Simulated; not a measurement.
BaAs2Ru2:

```
Ba Ru As
1.0
    -2.08560    2.08560    6.21246
     2.08560   -2.08560    6.21246
     2.08560    2.08560   -6.21246
Ba Ru As
1 2 2
Direct
  0.00000 0.00000 0.00000
  0.25000 0.75000 0.50000
  0.75000 0.25000 0.50000
  0.34863 0.34863 0.00000
  0.65137 0.65137 0.00000
```

The cell is a database's computed one.

Base run:

| Quantity | Value |
| --- | --- |
| Program | unnamed code |
| Functional | revPBE |
| Potentials or basis | built-in PAW |
| Cutoff | 420 eV (not typed: the program's choice for these potentials) |
| k mesh | 9 × 9 × 9 |
| Occupations | fermi-dirac, width 0.05 eV |
| Spin | no spin polarisation |

Its results: band gap on the k mesh none (metal or under the smearing width); pressure 3.3 GPa; largest force 0.483 eV/Å.

The run is repeated on the same cell with these changes: functional from revPBE to BLYP. What comes out?

Band gap on the k mesh none (metal or under the smearing width); pressure 7.6 GPa; largest force 0.788 eV/Å.

Caveats: spin-orbit coupling is left out, which moves the levels of the heavy elements; the PAW data sets come from PBE, with cores solved anew for the run's functional, which leaves a small shift of forces and pressure.

Wall time of the runs with 5 atoms in the input: BLYP band structure, 6.4 s; revPBE band structure, 8 s. They ran on 2 threads of AMD EPYC 9R45 (Zen 5). This isn't a like-for-like benchmark. The hosts were shared with other jobs. The program was a development build.
